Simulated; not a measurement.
input.yaml

```yaml
crystal:
  lattice:
    - [6.3878118675, 0.0, 0.0]
    - [0.0, 6.3878118675, 0.0]
    - [0.0, 0.0, 25.1726650885]
  atoms:
    - { symbol: Sn, position: [-0.0921453876, -0.4073833986, 0.6111151446] }
    - { symbol: Cl, position: [-0.0684607346, -0.4309878383, 0.7041872802] }
    - { symbol: Cl, position: [0.2056731836, -0.7059063255, 0.5970629971] }
    - { symbol: Cl, position: [0.2897743957, -0.2129732999, 0.5956884702] }
    - { symbol: Cl, position: [-0.2872668655, -0.7894043492, 0.5956904408] }
basis:
  ecutwfc: 420
kpoints:
  mp_grid: { grid: [3, 3, 1] }
hamiltonian:
  xc: pbe
  dispersion: d3bj
scf:
  occupations: { method: gaussian, width: 0.1 }
output:
  forces: true
  eigenvalues: true
  write_density: true
  volumetric_format: npy
efield:
  axis: 3
  dipole_correction: true
  ramp_width: 0.04
```

Launched with
```bash
dft run input.yaml --threads 4 --pin off --max-ram 10240MiB --backend cpu --events-out ev --progress --plain --runs-dir out
```

Method: DFT PBE+D3(BJ), scalar-relativistic, plane waves, PAW.

Abridged output (final results; tables in files aren't shown):

```
SCF 1 converged in 11 iterations: F = -10344.087620 eV  dr2 = 8.73e-8
SCF converged after 11 iterations
Free energy (F): -10344.087620 eV
Harris-Foulkes:  -10344.087620 eV  (|F-HF|=1.31e-7)
Internal energy: -10344.059652 eV  (E = F + TS)
E sigma→0 (E₀):  -10344.073636 eV
Entropy (-TS):   -0.027968 eV (-5.594 meV/atom)
Fermi energy:    -6.104764 eV
Dipole field:    D = -0.018440 V/Å  (p = -0.104672 e·Å, saw-weighted, corrected)
Work function:   Φ+ = 7.6076 eV   Φ− = 7.1434 eV
Levels:          The Fermi level and band energies are counted from a zero that moves with the ramp; work functions are not
--- Per-component energies (eV) ---
  E_band       = -608.618455
  E_kinetic    = 817.875387
  E_local      = -14957.005013  (includes V_loc(G=0)·N_el)
  E_nonlocal   = 81.976096
  E_hartree    = 7182.259910
  E_xc         = -803.367739
  E_vxc        = -573.490645  (∫ρ·V_xc dr)
  E_paw        = -6772.662545  (= ΣΔE_a)
  E_vpaw       = -341.898958  (= ΣTr[D̂ρ^β])
  E_aug_tail   = 0.000365  (compensation charges beyond the density's cutoff)
  E_efield     = 0.000965  (sawtooth field / dipole correction)
  E_vefield    = -0.598432  (∫n·V_field dr)
  E_ewald      = 4107.269647
  E_disp       = -0.406726  (pairwise vdW)
  E_smearing   = -0.027968  (= −TS)
--- Forces (eV/Å), atoms counted from 1 ---
  atom   1  Sn     1.12816051    -1.12818238     0.05811769
  atom   2  Cl    -0.19831486     0.19763009    -0.00727374
  atom   3  Cl    -0.32497146     0.32466578    -0.08474372
  atom   4  Cl    -0.76514072    -0.15819862     0.01655151
  atom   5  Cl     0.16027312     0.76407880     0.01727202
--- Band table (eV; the first three rows and the last of 5) ---
  k-point 0: bands = ["-26.8629", "-26.8085", "-26.8054", "-26.7765", "-26.7486", "-19.7903", "-19.3838", "-19.1610", "-18.9022", "-11.8148", "-8.8257", "-8.5171", "-8.2311", "-7.8937", "-7.4811", "-7.1724", "-7.0601", "-6.7339", "-6.6510", "-6.5639", "-6.2342", "-5.8131", "-1.7573", "-0.8266", "-0.8165", "0.4384"]
  k-point 1: bands = ["-26.8629", "-26.8086", "-26.8053", "-26.7765", "-26.7486", "-19.7362", "-19.3791", "-19.1876", "-18.9525", "-11.7963", "-8.8229", "-8.5097", "-8.1356", "-7.7974", "-7.4179", "-7.2303", "-6.9841", "-6.7951", "-6.7122", "-6.6474", "-6.1823", "-5.9342", "-1.8133", "-1.1378", "-0.8065", "0.9152"]
  k-point 2: bands = ["-26.8629", "-26.8086", "-26.8053", "-26.7765", "-26.7486", "-19.7363", "-19.3789", "-19.1870", "-18.9532", "-11.7966", "-8.8221", "-8.5082", "-8.1375", "-7.7962", "-7.4184", "-7.2300", "-6.9840", "-6.7947", "-6.7117", "-6.6480", "-6.1825", "-5.9357", "-1.8117", "-1.1408", "-0.8079", "0.9151"]
  k-point 4: bands = ["-26.8628", "-26.8087", "-26.8052", "-26.7765", "-26.7486", "-19.6949", "-19.3394", "-19.1832", "-19.0557", "-11.8277", "-8.5634", "-8.4045", "-8.0904", "-7.6763", "-7.4211", "-7.1998", "-7.0729", "-6.8646", "-6.7498", "-6.7452", "-6.4197", "-6.0572", "-1.7328", "-1.1997", "-0.8825", "1.3239"]
```

The calculation finished and met its thresholds.

It took 3.1 s on 4 threads of Intel(R) Xeon(R) Platinum 8488C (Sapphire Rapids) (shared host), peak memory 1.1 GiB.